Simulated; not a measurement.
## PbO (Litharge): single point with PBE

Crystal: PbO (Litharge).

```xyz
4
Lattice="3.9900 0.0000 0.0000 0.0000 3.9900 0.0000 0.0000 0.0000 5.0100" Properties=species:S:1:pos:R:3 pbc="T T T"
Pb    1.9950    0.0000    3.8076
Pb    0.0000    1.9950    1.2024
O     1.9950    1.9950    0.0000
O     0.0000    0.0000    0.0000
```

```yaml
Program: an electronic-structure code
Task: single point
Functional: PBE
Potentials_or_basis: built-in PAW
Cutoff: "420 eV (not typed: the program's choice for these potentials)"
k_mesh: 7 × 7 × 6
Occupations: gaussian, width 0.016 eV
Spin: no spin polarisation
```

The pressure is 3.0 GPa and the largest force is 0.010 eV/Å. The band gap on the k mesh is 1.41 eV, indirect (least direct gap 2.39 eV).

Forces in eV/Å, atoms in the order of the input:
```
Pb   0.000  0.000  0.010
Pb   0.000  0.000 -0.010
O    0.000  0.000  0.000
O    0.000  0.000  0.000
```

Stress tensor (GPa, compression positive):
```
3.36 0.00 0.00
0.00 3.36 0.00
0.00 0.00 2.21
```

Levels at points of the mesh, in eV from the valence-band top:
| k point | band 18 | band 19 | band 20 | band 21 | band 22 | band 23 |
| --- | --- | --- | --- | --- | --- | --- |
| (0.00, 0.00, 0.00) | -1.57 | -1.57 | 0.00 | 2.43 | 5.54 | 5.54 |
| (0.00, 0.00, -0.50) | -1.60 | -1.60 | -0.94 | 2.06 | 3.94 | 3.94 |

Wall time 8 s on 2 threads of Intel(R) Xeon(R) Processor @ 2.50GHz (Skylake/Cascade Lake), on a shared host, peak memory 0.4 GiB.

Caveat: odd divisions of the mesh miss points on the zone boundary, where band edges often lie, so the gap on the mesh can be too wide; the pressure holds a Pulay correction of +0.3 GPa for the finite cutoff; spin-orbit coupling is left out, which as a rule narrows the gap of such compounds by several tenths of an eV. A k mesh can miss the band edges.
